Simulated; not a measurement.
## SnIr under changes of volume

One of the cells (19.055 Å³/atom); the others are scaled copies at fixed shape and fractional positions:

```xyz
4
Lattice="3.9800 0.0000 0.0000 -1.9900 3.4468 0.0000 0.0000 0.0000 5.5560" Properties=species:S:1:pos:R:3 pbc="T T T"
Ir    0.0000    0.0000    2.7780
Ir    0.0000    0.0000    0.0000
Sn    1.9900    1.1489    4.1670
Sn    0.0000    2.2979    1.3890
```

| Item | Value |
| --- | --- |
| Program | unnamed code |
| Functional | PBEsol |
| Potentials or basis | all-electron LAPW, scalar-relativistic |
| Cutoff | 266 eV (chosen from the basis error) |
| Basis error allowed | 0.002 eV/atom |
| k mesh | 8 × 8 × 5 |
| Occupations | fermi-dirac, width 0.05 eV |
| Spin | no spin polarisation |

| volume (Å³/atom) | energy over the lowest point (meV/atom) | pressure (GPa) |
| --- | --- | --- |
| 17.911 | ? | ? |
| 18.292 | 25.42 | 9.6 |
| 18.673 | 7.83 | 5.3 |
| 19.055 | 0.00 | 1.4 |
| 19.436 | 0.86 | -2.0 |
| 19.817 | 9.44 | -5.1 |
| 20.198 | 24.86 | -7.8 |

**Question.** What does the run at 17.911 Å³/atom give?

**Answer.** Energy over the lowest point 54.02 meV/atom; pressure 14.5 GPa.

Worked out: A Birch-Murnaghan fit of order 3 (a polynomial in V^(-2/3)) to the other rows has its minimum at 19.20 Å³/atom with B0 = V·E''(V) = 175 GPa and B' = 4.9 at fixed shape and positions, which overstates the stiffness. It gives 54.00 meV/atom at 17.911 Å³/atom, against the run's 54.02, and -dE/dV = 14.5 GPa, against 14.5.

Energies are extrapolated to zero smearing.

Time and hardware: 7 timed runs behind this (PBEsol single point; inputs of 4 atoms) took 39 to 57 s of wall time each (median 43 s), on 2 threads of Intel Xeon at 2.5 GHz (Skylake/Cascade Lake). Launch command: `dft run input.yaml --threads 2 --pin off --max-ram 6144MiB --backend cpu --events-out ev --progress --plain --runs-dir out`. The hosts were shared with other jobs. The program was a development build.
